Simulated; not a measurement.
The system is CuCl2.

```
Cu Cl
1.0
     4.52065    0.00000    0.00000
     0.00000    4.52065    0.00000
     0.00000    0.00000    4.31771
Cu Cl
1 2
Direct
  0.00000 0.00000 0.00000
  0.00000 0.50000 0.00000
  0.50000 0.00000 0.00000
```

Measurements of this composition are mostly on another form, of space group No. 12.

| Quantity | Value |
| --- | --- |
| Program | unnamed code |
| Task | relaxation of cell and atoms |
| Functional | PBEsol |
| Potentials or basis | built-in PAW |
| Cutoff | 420 eV (not typed: the program's choice for these potentials) |
| k mesh | 6 × 6 × 6 |
| Occupations | fermi-dirac, width 0.05 eV |
| Spin | no spin polarisation |
| Hubbard terms | Cu d U = 5 eV |

At the start: volume 29.41 Å³/atom.

Q: How do energy, volume and symmetry change on relaxing?

A: It ends after 10 steps and the volume is 30.04 Å³/atom (+2.1 %); space group P4/mmm (No. 123, to 0.05 Å).

The path:
| step | energy change (eV) | largest force (eV/Å) | volume (Å³) |
| --- | --- | --- | --- |
| 1 | 0.0000 | 0.0000 | 88.24 |
| 2 | -0.0066 | 0.0000 | 87.43 |
| 3 | -0.0091 | 0.0000 | 86.58 |
| 4 | -0.0091 | 0.0000 | 86.68 |
| 5 | -0.0091 | 0.0000 | 86.76 |
| 6 | -0.0091 | 0.0000 | 87.46 |
| 7 | -0.0090 | 0.0000 | 88.46 |
| 8 | -0.0089 | 0.0000 | 89.85 |
| 9 | -0.0089 | 0.0000 | 90.12 |
| 10 | -0.0091 | 0.0000 | 90.12 |

Final structure:
```yaml
crystal:
  lattice:
    - [4.47619, 0.00000, 0.00000]
    - [0.00000, 4.47619, 0.00000]
    - [0.00000, 0.00000, 4.49780]
  atoms:
    - { symbol: Cu, position: [0.00000, 0.00000, 0.00000] }
    - { symbol: Cl, position: [0.00000, 0.50000, 0.00000] }
    - { symbol: Cl, position: [0.50000, 0.00000, 0.00000] }
```

Caveat: the plane-wave basis is chosen anew once the cell has moved, so the energies of steps on either side of that aren't comparable; this functional lacks dispersion, which binds the layers, so the pressure and a relaxed spacing across them are unreliable; an odd number of electrons without spin polarisation forces a metal; a magnetic or distorted state may lie lower; the run has no spin polarisation; U without spin polarisation on a metal has little footing; the PAW data sets come from PBE, with cores solved anew for the run's functional, which leaves a small shift of forces and pressure.

Time and hardware: the PBEsol+U cell relaxation behind this (3 atoms in its input) took 58 s of wall time on 2 threads of Intel Xeon at 2.5 GHz (Skylake/Cascade Lake), with a peak memory of 0.46 GiB. Command: `dft run input.yaml --threads 2 --pin off --max-ram 5632MiB --backend cpu --events-out ev --progress --plain --runs-dir out`. The host was shared, so the time is rough. The program was a development build.
